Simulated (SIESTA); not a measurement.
The system is YTl.

```xyz
2
Lattice="3.7510 0.0000 0.0000 0.0000 3.7510 0.0000 0.0000 0.0000 3.7510" Properties=species:S:1:pos:R:3 pbc="T T T"
Tl    0.0000    0.0000    0.0000
Y     1.8755    1.8755    1.8755
```

```yaml
Program: SIESTA 5.4.2
Task: single point
Functional: PBE
Potentials_or_basis: PseudoDojo 0.4 standard (PBE files)
Basis: DZP (energy shift 0.003 Ry; two zetas on semicore shells)
Grid_cutoff: 800 Ry
Energy_shift: 0.003 Ry
k_mesh: 7 × 7 × 7
Occupations: fermi-dirac, width 0.05 eV
Spin: no spin polarisation
```

On this cell: pressure 2.3 GPa; largest force zero by symmetry; band gap on the k mesh none (metal or under the smearing width).

The same run follows on a disturbed copy (atoms moved at random, drawn with an rms of 0.05 Å):

```
CELL_PARAMETERS angstrom
3.75100 0.00000 0.00000
0.00000 3.75100 0.00000
0.00000 0.00000 3.75100
ATOMIC_POSITIONS crystal
Tl 0.01095 0.99504 0.00768
Y 0.49402 0.50388 0.49435
```

**Question.** What does the disturbed cell give?

**Answer.** The energy (extrapolated to zero smearing) moves by +4.3 meV/atom; pressure 2.4 GPa; largest force 0.204 eV/Å; band gap on the k mesh none (metal or under the smearing width).

Forces in eV/Å, atoms in the order of the input:
```
Tl  -0.148  0.077 -0.116
Y    0.148 -0.077  0.117
```

Stress tensor (GPa, compression positive):
```
 2.36 -0.06  0.09
-0.06  2.41 -0.05
 0.09 -0.05  2.39
```

Caveats: the basis of atomic orbitals isn't converged, which shifts pressures, moduli and gaps.

Time and hardware: of two timed runs behind this (PBE single point; inputs of 2 atoms), the shorter took 1.9 min of wall time and the longer 2.1 min, on one thread of Arm Neoverse V2. Launch command: `siesta < YTl.fdf > YTl.out 2>&1`. The hosts were shared with other jobs, which can slow a run.
